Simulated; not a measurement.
## CoSn on a mismatched substrate

Theory: DFT PBE, scalar-relativistic, plane waves, PAW. Run with 420 eV cutoff, 12×12×8 k-mesh, Gaussian smearing of 0.10 eV, no spin polarisation.

Reference structure (relaxed):

```
Co Sn
1.0
     5.29659    0.00000    0.00000
    -2.64829    4.58698    0.00000
     0.00000    0.00000    4.23029
Co Sn
3 3
Direct
  0.00000 0.50000 0.00000
  0.50000 0.50000 0.00000
  0.50000 0.00000 0.00000
  0.66667 0.33333 0.50000
  0.33333 0.66667 0.50000
  0.00000 0.00000 0.00000
```

The a-b plane is strained alike in both directions, as on a substrate, while c and the atoms relax within the symmetry that the strain leaves. Stress is positive in compression; energies are free energies at the smearing used, per atom. In a metal the modulus and the response of c depend on the k mesh and the smearing, and in simple metals such as Al they can be off by tens of per cent.

| strain (%) | c (Å) | σ in plane (GPa) | ΔE (meV/atom) |
| --- | --- | --- | --- |
| -6.0 | 4.3766 | 23.96 | 135.33 |
| -4.0 | 4.3224 | 14.31 | 56.10 |
| -2.0 | 4.2741 | 6.40 | 13.04 |
| +0.0 | 4.2303 | -0.03 | 0.00 |
| +2.0 | 4.1898 | -5.20 | 11.71 |
| +4.0 | 4.1499 | -9.22 | 43.43 |
| +6.0 | 4.1089 | -12.24 | 90.82 |

Task: Get the biaxial modulus twice, from the stresses and from the energies of the innermost pair.

Result: From stress: M = −Δσ/Δε = (6.40 − (-5.20)) / 0.040 = 290 GPa. Two in-plane directions each store σε/2, so the energy density is Mε²: M = (mean ΔE)/(V ε²) = 12.38 meV / (17.129 Å³ × 0.020²) × 0.16022 GPa Å³/meV = 289 GPa. The two agree.

Task: How well does Mε², with M from the stresses, predict the outermost points?

Result: 111.7 meV predicted against 135.3 computed at -6.0 %; 111.7 meV predicted against 90.8 computed at +6.0 %. Compression costs more than stretching, the usual sign of bonds that stiffen as they shorten.

Task: How does c respond, and up to what thickness can a film with 1 % or 2 % misfit stay coherent on a thick substrate?

Result: c answers with ε_c = −0.50 ε. In an isotropic solid that ratio is 2ν/(1 − ν), so ν = r/(2 + r) = 0.20. A film of thickness h stores Mε²h per area, 29.0 mJ/m² per nm at 1 %. The Matthews–Blakeslee balance for pure edge misfit dislocations, h = b/(8πf(1 + ν)) × (ln(h/b) + 1), with b taken as the in-plane vector a = 5.30 Å, solved by iteration, gives 6.0 nm at f = 1 % and 2.1 nm at 2 %. This is an isotropic estimate in which the moduli cancel; the real Burgers vector, glide system, anisotropy and slow kinetics can shift it by a factor of a few, mostly upward.

The response of c follows from the geometry of the kagome lattice. All atoms sit on sites fixed by symmetry, so the Co–Co and Co–Sn contacts within the kagome layer must take up the full in-plane strain, and no internal shift can relieve them. The slanted Co–Sn bonds to the Sn layers between have more freedom: as the plane widens, a shorter c can hold their length. The relaxed cells do almost exactly this in every row, which suggests that these bonds are stiff and set the ratio of −0.50, while much of the biaxial stiffness probably comes from the compressed or stretched kagome layer itself.

In a hexagonal crystal this ratio measures the elastic coupling between plane and axis relative to the stiffness along c, so the value of 0.20 is an effective parameter rather than a Poisson ratio of CoSn. The smooth energy curve doesn't show that the strained lattice is stable against distortions that break its symmetry or enlarge its cell.

Wall-clock times with 6 atoms in the input, where recorded: PBE single point, 23 s; PBE cell relaxation (6 runs), 61 s to 1.9 min each. They ran on one thread of Intel Xeon Platinum 8375C (Ice Lake). Launch command: `dft run input.yaml --threads 1 --pin off --max-ram 2560MiB --backend cpu --events-out ev --progress --plain --runs-dir out`. This isn't a like-for-like benchmark. The hosts were shared, so the times are rough. The program was a development build.
